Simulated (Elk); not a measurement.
Al: equation of state with PBE

Crystal: Al.

```
CELL_PARAMETERS angstrom
0.00000 2.02481 2.02481
2.02481 0.00000 2.02481
2.02481 2.02481 0.00000
ATOMIC_POSITIONS crystal
Al 0.00000 0.00000 0.00000
```

```yaml
Program: Elk 11.2.3 (patched build)
Task: equation of state
Functional: PBE
Potentials_or_basis: APW+lo with extra local orbitals
rgkmax: 8
k_mesh: 11 × 11 × 11
Occupations: fermi-dirac, width 0.05 eV
Spin: no spin polarisation
```

```yaml
Equilibrium_volume: "16.51 Å³/atom (rough: see the caveat)"
Bulk_modulus: 79 GPa (rough)
```

Energy against volume, from the lowest point:
```csv
volume (Å³/atom),energy (meV/atom)
15.607,13.37
15.939,5.14
16.271,0.74
16.603,0.00
16.935,2.45
17.267,7.72
17.599,15.59
```

All runs of the series together: 52 s on 4 threads of Arm Neoverse N1, with other jobs on the host.

Caveat: the basis is too light for moduli.
